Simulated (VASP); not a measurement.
Runs of VASP 6.6.1 on W. The structure is cubic, space group Im-3m (No. 229). Conventional cell: a = 3.165 Å, b = 3.165 Å, c = 3.165 Å, α = 90.00°, β = 90.00°, γ = 90.00°. W (site symmetry m-3m) has 8 W at 2.74 Å as nearest neighbours. 

```tsv
task	cell	gap on the mesh (eV)	pressure (GPa)
single point	a relaxed cell with its volume scaled by 0.91	none	35.3
relaxation of cell and atoms	relaxed	none	0.0
single point	a relaxed cell with its volume scaled by 1.09	none	-21.8
single point	a relaxed cell with its volume scaled by 1.06	none	(a)
single point	a relaxed cell with its volume scaled by 0.94	none	21.7
single point	a relaxed cell with its volume scaled by 1.03	none	-8.5
single point	a relaxed cell with its volume scaled by 0.97	none	(b)
single point	Im-3m, 16.16 Å³/atom	none	0.0
```

Alike in all rows: level PBE; potentials or basis VASP PAW PBE potentials, release 64 (W_sv); no spin polarisation; k mesh 18 × 18 × 18; cutoff (eV) 520; smearing gaussian 0.1 eV.

Question: Estimate the missing entries.

Answer: (a) -15.7; (b) 10.0.

Caveats: so large a pressure means that the cell lies far from this level's equilibrium, or that cutoff or potentials fall short (some runs); the pressure on the cell as given is tens of GPa (some runs).

A k mesh can miss the band edges, and the runs leave out spin-orbit coupling on W.

A gap of «none» marks a metal or a gap under the smearing width.

Wall times: PBE single point (6 runs), 16 to 19 s each; PBE cell relaxation, 40 s. They ran on one MPI rank of Intel Xeon Platinum 8488C (Sapphire Rapids). Launch command: `mpirun -np 1 vasp_std > vasp.out`. Each time covers all that its run computed. The hosts were shared with other jobs.
